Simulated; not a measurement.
# Single run: CeRh3

Launch command:

```bash
dft run input.yaml --threads 1 --pin off --max-ram 2560MiB --backend cpu --events-out ev --progress --plain --runs-dir out
```

The input file (plane waves):

```yaml
crystal:
  lattice:
    - [4.071219, 0.0, 0.0]
    - [0.0, 4.071219, 0.0]
    - [0.0, 0.0, 4.071219]
  atoms:
    - { symbol: Rh, position: [0.0, 0.5, 0.5] }
    - { symbol: Rh, position: [0.5, 0.0, 0.5] }
    - { symbol: Rh, position: [0.5, 0.5, 0.0] }
    - { symbol: Ce, position: [0.0, 0.0, 0.0] }
  symmetry: { tolerance: 0.0003 }
kpoints:
  mp_grid: { grid: [5, 5, 5], shift: [0, 0, 0] }
magnetization:
  spin_polarized: false
scf:
  occupations: { method: fermi_dirac }
  algorithm: density_mixing
hamiltonian:
  pseudopotentials: { kind: paw }
  xc: pbe
basis:
  ecutwfc: 420
output:
  forces: true
  stress: true
  eigenvalues: true
```

Origin of the cell: a database entry, scaled a little.

The smearing width isn't typed, so it takes its default of 0.1 eV.

Output (shortened):

```
band count auto-derived: 42 (N_el = 63.0; filled up to band 32; 38 by the electrons, moments and atoms)
Pseudopotentials: kind: paw
Pseudopotential: Rh, paw, valence charge 17, recommended cutoff 420 eV (normal), Rh.paw
Pseudopotential: Ce, paw, valence charge 12, recommended cutoff 420 eV (normal), Ce.paw
Functional definition: PBE
  exchange = pbe_x(kappa = kappa, mu = beta*pi^2/3)
  correlation = pbe_c(beta = beta)
Crystal: 4 atoms, lattice volume = 67.480 Å³
Basis set: ecut = 420 eV, 1357 PW (Γ), exchange–correlation on 60×60×60 points (8 copies of the dense FFT grid, shifted against one another)
Bands: 42, of which v1, the nominal top of the filled ones, is band 32 counted from 1 (31 counted from 0)
Symmetry: 48 space group operations
Space group: Pm-3m (ITA 221), of the structure as read, at distance tolerance 1.2e-3 Å
[… 5 lines left out …]
Initial density: superposition of atomic densities (neutral atoms: chi_scale 0, normalization atom), corrected by the library's trained network
Functional: x = pbe(κ = 0.804, μ = 0.219515), c = pbe(β = 0.066725)
SCF iter   1: F=—  HF=-25786.759622 eV  Δρ=1.19e-2  dr2=9.42e-2
SCF iter   2: F=—  HF=-25786.755526 eV  Δρ=5.91e-3  dr2=2.26e-2
SCF iter   3: F=—  HF=-25786.754285 eV  Δρ=8.24e-4  dr2=4.11e-4
SCF iter   4: F=—  HF=-25786.754174 eV  Δρ=1.71e-4  dr2=2.58e-5
SCF iter   5: F=—  HF=-25786.754183 eV  Δρ=7.92e-5  dr2=7.25e-6
SCF iter   6: F=—  HF=-25786.754182 eV  Δρ=1.96e-5  dr2=3.54e-7
SCF iter   7: F=-25786.754182 eV  HF=-25786.754182 eV  Δρ=7.29e-6  dr2=2.18e-8
SCF 1 converged in 7 iterations: F = -25786.754182 eV  dr2 = 2.18e-8
SCF converged after 7 iterations
Free energy (F): -25786.754182 eV
Harris-Foulkes:  -25786.754182 eV  (|F-HF|=9.97e-9)
Internal energy: -25786.615219 eV  (E = F + TS)
E sigma→0 (E₀):  -25786.684700 eV
Entropy (-TS):   -0.138963 eV (-34.741 meV/atom)
Fermi energy:    19.476805 eV
--- Per-component energies (eV) ---
  E_band       = -307.244944
  E_kinetic    = 2103.950050
  E_local      = -5752.624986  (includes V_loc(G=0)·N_el)
  E_nonlocal   = 1017.782801
  E_hartree    = 2096.185760
  E_xc         = -893.415225
  E_vxc        = -1089.224351  (∫ρ·V_xc dr)
  E_paw        = -16238.384636  (= ΣΔE_a)
  E_vpaw       = -779.497855  (= ΣTr[D̂ρ^β])
  E_aug_tail   = 0.002579  (compensation charges beyond the density's cutoff)
  E_ewald      = -8120.111561
  E_smearing   = -0.138963  (= −TS)
  Σ components = -25786.754182   (vs F -25786.754182, Δ=0.00e0)
--- Forces (eV/Å), atoms counted from 1 ---
  atom   1  Rh     0.000000     0.000000    -0.000000
  atom   2  Rh    -0.000000    -0.000000     0.000000
  atom   3  Rh     0.000000    -0.000000     0.000000
  atom   4  Ce    -0.000000     0.000000    -0.000000
  max |Σ_I F_I| component: 0.0 eV/Å
--- Stress (GPa, compression-positive) ---
       -1.095619       0.000000       0.000000
        0.000000      -1.095619       0.000000
        0.000000       0.000000      -1.095619
  P = ⅓ Tr σ = -1.0956 GPa (-10.956 kbar)
```

Caveats: f shells without a U or exact exchange are poorly placed; no spin polarisation, so a magnetic state may lie lower; no spin-orbit coupling, though heavy elements are present; the k mesh is coarse if the cell is a metal.

The run took 1.8 s on 1 thread of Arm Neoverse V2, with other jobs on the host, peak memory 0.32 GiB, from the program's own first density.
